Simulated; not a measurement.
# TaRu (Cmmm): reference runs

Aim: a first look at TaRu with PBE, on the cell as given and on a disturbed one.

Program: an electronic-structure code. These are calculated values, not measurements. Logs are shortened: lines on timing, memory, paths and dates and some standing lists are left out, and cuts for length are marked.

## 1. The crystal as given

Symmetry: Cmmm, No. 65, orthorhombic system. Conventional cell: a = 3.308 Å, b = 4.683 Å, c = 4.162 Å, α = 90.00°, β = 90.00°, γ = 90.00°. Around Ta (site symmetry mmm) lie 4 Ru at 2.66 Å and 4 Ta at 2.87 Å. Around Ru (site symmetry mmm) lie 4 Ta at 2.66 Å and 4 Ru at 2.87 Å.

The cell comes from a database or a generator and needn't be the stable form of this composition.

## 2. Single point, PBE

input.yaml

```yaml
crystal:
  lattice:
    - [1.654122, -2.341613, 0.0]
    - [1.654122, 2.341613, 0.0]
    - [0.0, 0.0, 4.162423]
  atoms:
    - { symbol: Ta, position: [0.5, 0.5, 0.5] }
    - { symbol: Ru, position: [0.0, 0.0, 0.0] }
kpoints:
  mp_grid: { grid: [10, 10, 7] }
scf:
  occupations: { method: fermi_dirac, width: 0.05 }
hamiltonian:
  xc: pbe
  pseudopotentials: { kind: all_electron, lapw: { basis_error: 0.001 } }
output:
  forces: true
  stress: true
  eigenvalues: true
  populations: true
```

Potentials or basis: all-electron LAPW, scalar-relativistic.

The run is started by

```console
$ dft run input.yaml --threads 1 --pin off --max-ram 3072MiB --backend cpu --events-out ev --progress --plain --runs-dir out
```

Standard output:

```text
Warning: RAYON_NUM_THREADS=1 ignored (pool sized by the plan → 1); use --threads N
Ta: projections on atomic orbitals take those of the free atom 1s2 2s2 2p6 3s2 3p6 3d10 4s2 4p6 4d10 4f14 5s2 5p6 5d3 6s2, of charge +0.00 (hamiltonian.pseudopotentials.projection_atoms)
Ru: projections on atomic orbitals take those of the free atom 1s2 2s2 2p6 3s2 3p6 3d10 4s2 4p6 4d7 5s1, of charge +0.00 (hamiltonian.pseudopotentials.projection_atoms)
LAPW: plane waves up to 8.815 Å⁻¹, error target 1.0e-3 eV per atom; small_component_spin mean_spin; Ru in spheres of 1.293 Å, 32 of its electrons in bands, Dirac shells []; Ta in spheres of 1.365 Å, 43 of its electrons in bands, Dirac shells [] (how accurate: hamiltonian.pseudopotentials.lapw.basis_error, Limitations)
Engine: dft, x86_64-unknown-linux-gnu
Pseudopotentials: kind: all_electron
Pseudopotential: Ta, LAPW, valence charge 43, lapw/all_electron/scalar/gaussian/Ta, Koelling and Harmon's equation, gaussian nucleus
Pseudopotential: Ru, LAPW, valence charge 32, lapw/all_electron/scalar/gaussian/Ru, Koelling and Harmon's equation, gaussian nucleus
Functional definition: PBE
  parameter kappa = 0.804
  parameter beta = 0.06672455060314922
  exchange = pbe_x(kappa = kappa, mu = beta*pi^2/3)
  correlation = pbe_c(beta = beta)
Crystal: 2 atoms, lattice volume = 32.245 Å³
Basis set: ecut = 296.07324974919607 eV, 361 PW (Γ), exchange–correlation at level 2
Bands: 45, of which v1, the nominal top of the filled ones, is band 38 counted from 1 (37 counted from 0)
Symmetry: 8 space group operations
Space group: Cmmm (ITA 65), of the structure as read, at distance tolerance 3.2e-5 Å
k-points: 124 of 700
Non-local potential: Ta, projectors of the file, none
Non-local potential: Ru, projectors of the file, none
Initial density: superposition of atomic densities (chi_scale 0.1, normalization cell, long waves kept (reshape's long-wave potential 0.00 eV rms))
Initial wavefunctions: plane waves of lowest kinetic energy (no species holds an atomic orbital)
Functional: x = pbe(κ = 0.804, μ = 0.2195149727645171), c = pbe(β = 0.06672455060314922)
iter 1 solved again at ethr=4.31e-3 eV; its pass at ethr=1.00e-1 eV (dr2=3.23e0 eV) is discarded
SCF iter   1: F=—  HF=-547865.705770 eV  |F-HF|=—  |Δ(HF+E_count)|=         —  Δρ=7.47e-2  dr2=3.23e0  ethr=4.31e-3  ⟨swp⟩=2.0  Hψ=33260  notcnv=0
preconditioner: auto → Kerker (q_TF=auto, 3.140 Å⁻¹)  [metal: Δε(μ)=0.016 eV  Ē_g=20.988 eV  σ=0.050 eV  W_gap=0.08  n_scr=22 (ndim 8)  ℏωp=37.6 eV  f_vac=0.000  D(μ)=1.96/eV (n_scr^D=22)]
SCF iter   2: F=—  HF=-547866.167075 eV  |F-HF|=—  |Δ(HF+E_count)|=   4.61e-1  Δρ=9.02e-2  dr2=6.84e0  ethr=4.31e-3  ⟨swp⟩=2.1  Hψ=15913  notcnv=0
SCF iter   3: F=—  HF=-547864.654866 eV  |F-HF|=—  |Δ(HF+E_count)|=    1.51e0  Δρ=2.79e-2  dr2=4.79e-1  ethr=4.31e-3  ⟨swp⟩=2.0  Hψ=15376  notcnv=0
iter 4 solved again at ethr=3.54e-5 eV; its pass at ethr=6.38e-4 eV (dr2=2.65e-2 eV) is discarded
SCF iter   4: F=—  HF=-547864.557183 eV  |F-HF|=—  |Δ(HF+E_count)|=   9.77e-2  Δρ=8.08e-3  dr2=2.65e-2  ethr=3.54e-5  ⟨swp⟩=2.0  Hψ=28441  notcnv=0
SCF iter   5: F=—  HF=-547864.544820 eV  |F-HF|=—  |Δ(HF+E_count)|=         —  Δρ=6.17e-3  dr2=1.68e-2  ethr=3.54e-5  ⟨swp⟩=2.0  Hψ=16484  notcnv=0
the basis was enlarged: its passes take 560.7 KiB over the memory plan, 1 of 1 planned eigensolver slots
SCF iter   6: F=—  HF=-547864.548965 eV  |F-HF|=—  |Δ(HF+E_count)|=   4.15e-3  Δρ=4.09e-3  dr2=6.68e-3  ethr=2.24e-5  ⟨swp⟩=2.0  Hψ=16261  notcnv=0
SCF iter   7: F=—  HF=-547864.545409 eV  |F-HF|=—  |Δ(HF+E_count)|=   3.56e-3  Δρ=1.99e-3  dr2=2.05e-3  ethr=8.91e-6  ⟨swp⟩=2.0  Hψ=16224  notcnv=0
SCF iter   8: F=—  HF=-547864.544930 eV  |F-HF|=—  |Δ(HF+E_count)|=   4.79e-4  Δρ=5.71e-4  dr2=1.37e-4  ethr=2.74e-6  ⟨swp⟩=2.0  Hψ=16467  notcnv=0
SCF iter   9: F=—  HF=-547864.544906 eV  |F-HF|=—  |Δ(HF+E_count)|=   2.39e-5  Δρ=1.52e-4  dr2=9.37e-6  ethr=1.82e-7  ⟨swp⟩=2.0  Hψ=16484  notcnv=0
SCF iter  10: F=—  HF=-547864.544911 eV  |F-HF|=—  |Δ(HF+E_count)|=   4.78e-6  Δρ=2.06e-4  dr2=3.87e-5  ethr=1.25e-8  ⟨swp⟩=2.0  Hψ=16484  notcnv=0
SCF iter  11: F=—  HF=-547864.544905 eV  |F-HF|=—  |Δ(HF+E_count)|=   5.91e-6  Δρ=3.21e-5  dr2=9.67e-7  ethr=1.25e-8  ⟨swp⟩=2.0  Hψ=16484  notcnv=0
SCF iter  12: F=—  HF=-547864.544905 eV  |F-HF|=—  |Δ(HF+E_count)|=   1.10e-7  Δρ=1.33e-5  dr2=1.26e-7  ethr=1.29e-9  ⟨swp⟩=2.0  Hψ=16484  notcnv=0
SCF iter  13: F=-547864.544905 eV  HF=-547864.544905 eV  |F-HF|=3.81e-8  |Δ(HF+E_count)|=   3.96e-9  Δρ=5.21e-6  dr2=2.22e-8  ethr=1.68e-10  ⟨swp⟩=2.0  Hψ=16484  notcnv=0
SCF 1 converged in 13 iterations: F = -547864.544905 eV  dr2 = 2.22e-8
SCF converged after 13 iterations
Free energy (F): -547864.544905 eV
Harris-Foulkes:  -547864.544905 eV  (|F-HF|=3.81e-8)
Internal energy: -547864.525112 eV  (E = F + TS)
E sigma→0 (E₀):  -547864.535009 eV
Entropy (-TS):   -0.019793 eV (-9.896 meV/atom)
Fermi energy:    24.943637 eV
--- Per-component energies (eV) ---
  E_band       = -9080.131942
  E_kinetic    = 602146.668765
  E_xc         = -12264.954315
  E_electrostatic = -1137746.239562  (all electrons and nuclei)
  E_smearing   = -0.019793  (= −TS)
  E_closure    = 0.000000  (closes the sum)
  E_atoms      = -547845.313447  (free atoms, spherical and without spin; not in F)
  Σ components = -547864.544905   (vs F -547864.544905, Δ=0.00e0)
  Basis errors (estimates in eV, not in F): energy 2.9e-4 per atom: plane waves 2.5e-4 (1.3e-4 summed), levels above the bands 1.7e-90, relativity 6.2e-8, radial functions 4.1e-5, core shells 1.0e-7; eigenvalues (radial functions only) 1.5e-6; not estimated: angular momenta, meshes, grids; target (lapw.basis_error) 1.0e-3; muffin-tin radii Ru 1.293 Å, Ta 1.365 Å
--- Forces (eV/Å), atoms counted from 1 ---
  atom   1  Ta    -0.00000000     0.00000000     0.00000000
  atom   2  Ru     0.00000000     0.00000000     0.00000000
  max |Σ_I F_I| component: 5.67e-30 eV/Å
--- Stress (GPa, compression-positive) ---
        0.488358       0.000000       0.000000
        0.000000      -2.462436      -0.000000
        0.000000      -0.000000       0.210840
  P = ⅓ Tr σ = -0.5877 GPa (-5.877 kbar)
--- Band table (eV; the first three rows and the last of 124) ---
  k-point 0: bands = ["-418.4994", "-418.4626", "-418.4110", "-370.3163", "-370.2921", "-370.2873", "-244.5632", "-244.5283", "-244.5163", "-244.4961", "-244.4682", "-191.8718", "-191.8717", "-191.8427", "-191.8423", "-191.8319", "-47.7167", "-42.9524", "-17.8206", "-17.6142", "-17.4467", "-9.5197", "-9.1003", "-8.9592", "5.2318", "5.2542", "5.2588", "5.2621", "5.2677", "5.2729", "5.3255", "16.7591", "19.5182", "21.3187", "22.2788", "23.3395", "24.6106", "24.6420", "25.9331", "27.4217", "28.4889", "28.6769", "30.9472", "36.0619", "37.5824"]
  k-point 1: bands = ["-418.4994", "-418.4626", "-418.4110", "-370.3163", "-370.2921", "-370.2873", "-244.5632", "-244.5283", "-244.5163", "-244.4961", "-244.4682", "-191.8718", "-191.8717", "-191.8427", "-191.8423", "-191.8319", "-47.7164", "-42.9530", "-17.8150", "-17.6132", "-17.4467", "-9.5351", "-9.1037", "-8.9591", "5.2314", "5.2541", "5.2586", "5.2622", "5.2671", "5.2724", "5.3254", "17.0131", "19.6281", "21.4084", "22.4953", "23.4198", "24.4745", "24.5795", "25.3784", "27.0935", "28.2784", "28.5789", "30.2437", "36.4554", "38.1730"]
  k-point 2: bands = ["-418.4994", "-418.4626", "-418.4110", "-370.3163", "-370.2921", "-370.2873", "-244.5632", "-244.5283", "-244.5163", "-244.4961", "-244.4682", "-191.8718", "-191.8717", "-191.8427", "-191.8423", "-191.8319", "-47.7158", "-42.9542", "-17.8024", "-17.6110", "-17.4466", "-9.5698", "-9.1115", "-8.9588", "5.2304", "5.2541", "5.2583", "5.2622", "5.2658", "5.2712", "5.3250", "17.7125", "19.8501", "21.6475", "23.0885", "23.6115", "24.0674", "24.2516", "24.5111", "26.1948", "27.8687", "28.3756", "28.7786", "37.5043", "39.5691"]
  k-point 123: bands = ["-418.4994", "-418.4626", "-418.4110", "-370.3163", "-370.2921", "-370.2873", "-244.5632", "-244.5283", "-244.5163", "-244.4961", "-244.4682", "-191.8718", "-191.8717", "-191.8427", "-191.8423", "-191.8319", "-47.6643", "-42.8574", "-17.8125", "-17.7628", "-17.7324", "-9.9329", "-9.5197", "-9.4219", "5.2256", "5.2511", "5.2549", "5.2580", "5.2671", "5.2924", "5.3099", "20.7713", "21.1097", "21.1315", "22.3111", "22.6620", "24.0603", "25.4082", "26.0894", "26.8589", "31.3692", "31.5317", "32.5661", "33.4133", "35.2843"]
--- Löwdin populations: 2 sites ---
  site symbol       q [e]
     0     Ta     72.7942
     1     Ru     44.0200
  spilling = 0.001588 (of n_electrons = 117.000000)
```

Run time: 68 s. Hardware: 1 thread of AMD EPYC 7R43 (Zen 3), shared host; peak memory 0.7 GiB.

What came out:

```
Free energy            : -547864.5449 eV
Pressure               : -0.6 GPa
Band gap on the k mesh : none (metal or under the smearing width)
```

## 3. Single point, PBE (atoms moved at random, drawn with an rms of 0.05 Å)

Edit input.yaml of step 2 so:

```diff
@@ -6,4 +6,4 @@
   atoms:
-    - { symbol: Ta, position: [0.5, 0.5, 0.5] }
-    - { symbol: Ru, position: [0.0, 0.0, 0.0] }
+    - { symbol: Ta, position: [0.508285, 0.509398, 0.495954] }
+    - { symbol: Ru, position: [0.010428, -0.022121, -0.013838] }
 kpoints:
```

Potentials or basis: all-electron LAPW, scalar-relativistic.

The run is started by

```console
$ dft run input.yaml --threads 1 --pin off --max-ram 3072MiB --backend cpu --events-out ev --progress --plain --runs-dir out
```

It took 5 min on 1 thread of AMD EPYC 7R43 (Zen 3), shared host; peak memory 1.2 GiB.

Results (log left out):

* Free energy: -547864.5200 eV
* Pressure: -0.2 GPa
* Largest force: 0.541 eV/Å
* Band gap on the k mesh: none (metal or under the smearing width)

Forces in eV/Å, atoms in the order of the input:
```
Ta  -0.217 -0.286 -0.404
Ru   0.217  0.286  0.404
```

Stress tensor (GPa, compression positive):
```
 0.78 -0.10  0.23
-0.10 -2.10  0.22
 0.23  0.22  0.86
```

Levels at points of the mesh, in eV from the Fermi level:
```csv
k point,band 36,band 37,band 38,band 39,band 40,band 41
"(0.00, 0.00, 0.00)",-1.59,-0.34,-0.31,0.97,2.50,3.53
"(0.00, -0.50, 0.00)",-1.78,-1.45,-0.77,0.02,2.92,3.42
"(-0.50, 0.00, 0.00)",-1.87,-1.44,-0.75,0.02,2.94,3.45
"(-0.50, -0.50, 0.00)",0.50,1.10,1.89,3.03,4.04,5.21
```

The run has no spin-orbit coupling, so splittings on Ta are missing.
